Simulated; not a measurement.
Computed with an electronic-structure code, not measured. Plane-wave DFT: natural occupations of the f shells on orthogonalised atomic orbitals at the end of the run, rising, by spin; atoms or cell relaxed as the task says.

```
cell
1.0
     4.2849    0.0000    0.0255
     0.0000    4.2850    0.0000
    -0.0624    0.0000    9.9836
Ge Gd Pt
4 2 4
Direct
  0.2500 0.2500 0.5000
  0.2495 0.7500 0.1314
  0.7500 0.7500 0.5000
  0.7505 0.2500 0.8686
  0.7499 0.2500 0.2501
  0.2501 0.7500 0.7499
  0.7494 0.7500 0.0000
  0.7501 0.2500 0.6269
  0.2499 0.7500 0.3731
  0.2506 0.2500 0.0000
```

Starting moments (μB): Gd number 1 7.63, Gd number 2 7.63; others 0.

cell charge: 0 e
spin: collinear
scf start: atoms
lower state search: off
functional: PBEsol
wave cutoff: 420 eV
k mesh: 8, 8, 4
k shift: 0, 0, 0 mesh steps
gaussian smearing: 0.05 eV
task: relax cell and atoms

Results:

```
shell atom  shell element  shell spin  shell occupation 1 (e)  shell occupation 2 (e)  shell occupation 3 (e)  shell occupation 4 (e)  shell occupation 5 (e)  shell occupation 6 (e)  shell occupation 7 (e)
         5             Gd          up                       1                       1                       1                       1                       1                       1                       1
         5             Gd        down                    0.01                    0.01                    0.02                    0.02                    0.02                    0.03                    0.04
         6             Gd          up                       1                       1                       1                       1                       1                       1                       1
         6             Gd        down                    0.01                    0.01                    0.02                    0.02                    0.02                    0.03                    0.04
```

Caveats: Gd without a U keeps its half-filled shell, but its 4f levels lie too near the Fermi level; occupations loosely converged; open f or d shells may hold a state above the lowest.

The PBEsol cell relaxation behind this (10 atoms in its input) took 6.3 min of wall time on 8 threads of Arm Neoverse N1. Launch command: `dft run input.yaml --threads 8 --pin off --max-ram 14336MiB --backend cpu --events-out ev --progress --plain --runs-dir out`. The host was shared, so the time is rough. The program was a development build.
